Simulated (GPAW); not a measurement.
Runs of GPAW 26.7.0 on W. Symmetry: Fm-3m, No. 225, cubic system. Conventional cell: a = 4.060 Å, b = 4.060 Å, c = 4.060 Å, α = 90.00°, β = 90.00°, γ = 90.00°. W (site symmetry m-3m) has 12 W at 2.87 Å as nearest neighbours. This isn't the form of W at room conditions, which is bcc.

| task | level | potentials or basis | spin | U | cell | k mesh | symmetry | maxiter | hybrids on these orbitals | U projector left unscaled | band path | other keys | mesh quality | gap on the mesh (eV) | pressure (GPa) | moment (μB) | relaxed volume (Å³/atom) |
| --- | --- | --- | --- | --- | --- | --- | --- | --- | --- | --- | --- | --- | --- | --- | --- | --- | --- |
| one-shot levels on a semilocal density | LDA | the program's PAW data sets (release 1.2.1) made for this functional, pw | off | - | cell strained at random at fixed volume | 5 × 5 × 5 | point_group=False | 150 | ["HSE06", "HSE03", "PBE0"] | - | - | - | coarse | none | -18.7 | - | - |
| single point | OLYP+U | PAW data sets generated in the run's folder for this functional, pw | off | W d U = 3.5 eV | as given | 11 × 11 × 11 | - | 150 | - | no | - | - | not flagged | none | -5.5 | - | - |
| band structure | PBEsol+U | PAW data sets generated in the run's folder for this functional, pw | collinear, ferromagnetic start | W d U = 4.5 eV | volume scaled by 1.08 | 11 × 11 × 11 | - | 150 | - | no | GXWKGLUWLK,UX | - | not flagged | - | -23.3 | 0.38 | - |
| relaxation of cell and atoms | r2SCAN+U | GPAW PAW data sets (gpaw-data 1.2.1), pw | collinear, ferromagnetic start | W d U = 5.3 eV | relaxed | 7 × 7 × 7 | - | 75 | - | no | - | several, not listed | coarse | none | 0.0 | (a) | 17.07 |
| relaxation of cell and atoms | M06-L+D3 | GPAW PAW data sets (gpaw-data 1.2.1), pw | off | - | relaxed | 9 × 9 × 9 | - | 150 | - | - | - | - | not flagged | none | 0.0 | - | 15.94 |
| electrostatic potential | r2SCAN | GPAW PAW data sets (gpaw-data 1.2.1), pw | collinear, ferromagnetic start | - | as given | 11 × 11 × 11 | - | 150 | - | - | - | - | not flagged | none | (c) | (b) | - |

Alike in all rows: cutoff (eV) 600; smearing fermi-dirac 0.05 eV.

Task: Estimate the missing entries.

Result: (a) 0.67; (b) 0.00; (c) -8.2.

Caveats: some runs use coarse meshes; the U is typed as a test and isn't derived for this compound (some runs); the PAW data sets were made with another functional, which shifts forces and pressure a little (some runs); the real-space grid changes only in steps as the cell moves (some runs); one-shot exact exchange on a metal's smeared states is rough (some runs); U without spin polarisation on a metal has little footing (some runs); spin-orbit coupling is left out, which moves the levels of the heavy elements (some runs); each step starts from the last one's moments, so a moment once lost doesn't come back (some runs).

A k mesh can miss the band edges, and the runs leave out spin-orbit coupling on W.

A gap of «none» marks a metal or a gap under the smearing width.

Runs at the PBE level aren't shown here.

Time and hardware: 6 timed runs behind this took 19 s to 21 min of wall time each (median 2.4 min), on one thread of Arm Neoverse V1. For example: OLYP+U single point, 19 s; PBEsol+U band structure, 66 s; M06-L+D3 cell relaxation, 2.7 min; r2SCAN+U cell relaxation, 2.9 min. Each time covers all that its run computed. The hosts were shared, so the times are rough.
